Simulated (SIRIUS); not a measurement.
NbB2:

```
Nb B
1.0
     3.08600    0.00000    0.00000
    -1.54300    2.67255    0.00000
     0.00000    0.00000    3.30600
Nb B
1 2
Direct
  0.00000 0.00000 0.00000
  0.66667 0.33333 0.50000
  0.33333 0.66667 0.50000
```

* Program: SIRIUS 7.12.0
* Task: single point
* Functional: PBEsol
* Potentials or basis: PseudoDojo 0.4.1 PBEsol standard (scalar relativistic)
* Cutoff: 1127 eV
* Density cutoff: 4507 eV
* k mesh: 10 × 10 × 8
* Occupations: fermi-dirac, width 0.05 eV
* Spin: no spin polarisation

On this cell: pressure 1.0 GPa; largest force under 0.003 eV/Å; band gap on the k mesh none (metal or under the smearing width).

The same run follows on a disturbed copy (atoms moved at random, drawn with an rms of 0.05 Å):

```
Nb B
1.0
     3.08600    0.00000    0.00000
    -1.54300    2.67255    0.00000
     0.00000    0.00000    3.30600
Nb B
1 2
Direct
  0.99811 0.99417 0.01043
  0.66036 0.33009 0.49481
  0.34040 0.65553 0.51806
```

**Question.** What changes?

**Answer.** The energy (extrapolated to zero smearing) moves by +13.8 meV/atom; pressure 1.5 GPa; largest force 0.942 eV/Å; band gap on the k mesh none (metal or under the smearing width).

Forces in eV/Å, atoms in the order of the input:
```
Nb   0.104 -0.039 -0.204
B    0.693 -0.305  0.561
B   -0.797  0.344 -0.356
```

Stress tensor (GPa, compression positive):
```
 2.54 -0.31  0.09
-0.31  2.15 -0.03
 0.09 -0.03 -0.12
```

Of two timed runs behind this (PBEsol single point; inputs of 3 atoms), the shorter needed 44 s of wall time and the longer 8.9 min, on one thread of Intel Xeon Platinum 8175M (Skylake/Cascade Lake) or Intel Xeon Platinum 8488C (Sapphire Rapids). The hosts were shared with other jobs.
